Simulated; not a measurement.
Input file of a DFT run on YNi2B2C with the program:

```yaml
crystal:
  lattice:
    - [-1.7588715156, 1.7588715156, 5.1752921056]
    - [1.7588715156, -1.7588715156, 5.1752921056]
    - [1.7588715156, 1.7588715156, -5.1752921056]
  atoms:
    - { symbol: B, position: [0.1435162621, 0.1435162621, 0.0] }
    - { symbol: B, position: [0.8564837379, 0.8564837379, 0.0] }
    - { symbol: C, position: [0.0, 0.0, 0.0] }
    - { symbol: Ni, position: [0.75, 0.25, 0.5], spin: 0.05, spin_axis: [0.0, 0.0, 1.0] }
    - { symbol: Ni, position: [0.25, 0.75, 0.5], spin: 0.05, spin_axis: [0.0, 0.0, 1.0] }
    - { symbol: "Y", position: [0.5, 0.5, 0.0] }
basis:
  ecutwfc: 420
  ecutrho_ratio: 4
kpoints:
  mp_grid: { grid: [12, 12, 12] }
hamiltonian:
  xc: pbe
scf:
  occupations: { method: gaussian, width: 0.05 }
output:
  forces: true
  stress: true
  eigenvalues: true
  populations: true
magnetization:
  noncollinear: true
  spin_orbit: true
relax:
  f_tol: 0.01
  max_steps: 40
  cell: { stress_tol: 0.1, fix: [volume] }
```

Launched as:
```sh
dft run input.yaml --threads 4 --pin off --max-ram 7168MiB --backend cpu --events-out ev --progress --plain --runs-dir out
```

The chain of runs began from a structure of the Materials Project database, expanded in volume; all values here are this work's own. Such entries can be computed or ordered models and not known phases.

The output:

```
Pseudopotentials: kind: paw_fr
Pseudopotential: B, paw_fr, valence charge 3, recommended cutoff 420 eV (normal), B.paw#standard-fr
Pseudopotential: C, paw_fr, valence charge 4, recommended cutoff 420 eV (normal), C.paw#standard-fr
Pseudopotential: Ni, paw_fr, valence charge 18, recommended cutoff 420 eV (normal), Ni.paw#standard-fr
Pseudopotential: Y, paw_fr, valence charge 11, recommended cutoff 420 eV (normal), Y.paw#standard-fr
Crystal: 6 atoms, lattice volume = 64.042 Å³
Basis set: ecut = 420 eV, 1265 PW (Γ), FFT grids on a1+a3, a2+a3, a3, exchange–correlation on 48×48×80 points (8 copies of the dense FFT grid, shifted against one another)
Bands: 70, of which v1, the nominal top of the filled ones, is band 57 counted from 1 (56 counted from 0)
Symmetry: 8 space group operations + 8 with time reversal
Magnetic group: BNS 139.537 (UNI 1197), of the structure as read, at distance tolerance 4.0e-5 Å
k-points: 163 of 1728 (time reversal used)
Projection manifold: j_resolved (fully-relativistic pseudo-atomic orbitals)
Initial density: superposition of atomic densities (chi_scale 0.1, normalization cell, long waves kept (reshape's long-wave potential 0.01 eV rms))
Starting moments: Σ|m| = 0.1 μB on 2 of 6 sites
Initial wavefunctions: pseudopotential atomic-orbital guess
Functional: x = pbe(κ = 0.804, μ = 0.21951), c = pbe(β = 0.06672)
```

SCF trace (energy estimate counted from the last row; the run made several SCF loops, for ionic steps, more bands or searches for a lower state, numbered loop.iteration):
```
iteration   ΔE (eV)  density residual (eV)   M (μB)
      1.1    -1.947                 1.25e1  6.65e-2
      1.2    -0.830                 4.44e0  3.16e-2
      1.3    -0.342                 1.38e0  5.01e-2
      1.4    -0.033                2.39e-1  3.14e-2
      1.5  -7.0e-04                2.25e-2  2.92e-2
      1.6   3.4e-03                3.77e-3  2.73e-2
      1.7   7.9e-05                4.69e-3  2.57e-2
      1.8   3.3e-04                1.40e-3  2.32e-2
      1.9   6.0e-04                5.76e-4  2.08e-2
     1.10   5.7e-04                1.08e-5  1.91e-2
     1.11   5.2e-04                5.05e-4  1.61e-2
     1.12   5.5e-04                1.76e-5  1.30e-2
     1.13   5.3e-04                4.62e-5  5.80e-3
        …         …                      …        …
      4.2     0.000                6.05e-8  6.56e-7
      4.3     0.000                3.17e-8  5.83e-7
      4.4     0.000                9.32e-9  4.22e-7
      4.5     0.000               3.35e-10  2.53e-7
```

```
SCF converged after 5 iterations
Magnetization: |M| = 0.0000 μB,  M = (+0.0000, +0.0000,  0.0000) μB
Absolute magnetization: 0.0000 μB (∫|m|, with the PAW one-centre terms)
  site 0: m = ( 0.0000, +0.0000,  0.0000) μB, |m| = 0.0000 μB  (R = 0.61 Å)
  site 1: m = (+0.0000,  0.0000,  0.0000) μB, |m| = 0.0000 μB  (R = 0.61 Å)
  site 2: m = (+0.0000,  0.0000, +0.0000) μB, |m| = 0.0000 μB  (R = 0.61 Å)
  site 3: m = ( 0.0000, +0.0000,  0.0000) μB, |m| = 0.0000 μB  (R = 0.86 Å)
  site 4: m = (+0.0000,  0.0000,  0.0000) μB, |m| = 0.0000 μB  (R = 0.86 Å)
  site 5: m = ( 0.0000, +0.0000,  0.0000) μB, |m| = 0.0000 μB  (R = 1.03 Å)
Free energy (F): -16095.336695 eV
E sigma→0 (E₀):  -16095.334662 eV
Entropy (-TS):   -0.004065 eV (-0.678 meV/atom)
Fermi energy:    14.697192 eV
--- Forces (eV/Å), atoms counted from 1 ---
  atom   1  B      0.00000000     0.00000000     0.00284139
  atom   2  B      0.00000000     0.00000000    -0.00284139
  atom   3  C      0.00000000     0.00000000     0.00000000
  atom   4  Ni     0.00000000     0.00000000     0.00000000
  atom   5  Ni     0.00000000     0.00000000     0.00000000
  atom   6  Y      0.00000000     0.00000000     0.00000000
--- Stress (GPa, compression-positive) ---
        3.935735       0.000000       0.000000
        0.000000       3.935735       0.000000
        0.000000       0.000000       3.856254
  P = ⅓ Tr σ = 3.9092 GPa (39.092 kbar)
--- Relaxed structure (3 steps of the walk, 3 accepted, 1 SCFs on fresh bases) ---
  F+E_penalty+E_count = -16095.33669502 eV   max|allowed force component| = 2.841e-3 eV/Å   (the final SCF, on the basis selected at the relaxed cell)
  cell:  # Å, volume = 64.0417 Å³
    - [-1.75877, 1.75877, 5.17587]
    - [1.75877, -1.75877, 5.17587]
    - [1.75877, 1.75877, -5.17587]
  atoms:
    - { symbol: B, position: [0.14390, 0.14390, 0.00000] }
    - { symbol: B, position: [0.85610, 0.85610, 0.00000] }
    - { symbol: C, position: [0.00000, 0.00000, 0.00000] }
    - { symbol: Ni, position: [0.75000, 0.25000, 0.50000] }
    - { symbol: Ni, position: [0.25000, 0.75000, 0.50000] }
    - { symbol: Y, position: [0.50000, 0.50000, 0.00000] }
--- Löwdin populations: 6 sites ---
  site symbol       q [e]
     0      B      3.6340
     1      B      3.6340
     2      C      4.4457
     3     Ni     17.3334
     4     Ni     17.3334
     5      Y     10.3135
```

In short (PBE+SOC): energy lowered by 0.1 meV/atom, pressure 3.9 GPa, gap on the mesh zero (metallic), no spin moment left.

Cost: 5.5 min on 4 threads of Arm Neoverse V1 (shared host), peak memory 1.6 GiB.

The starting moments died out; a magnetic state reached from other starts isn't excluded.
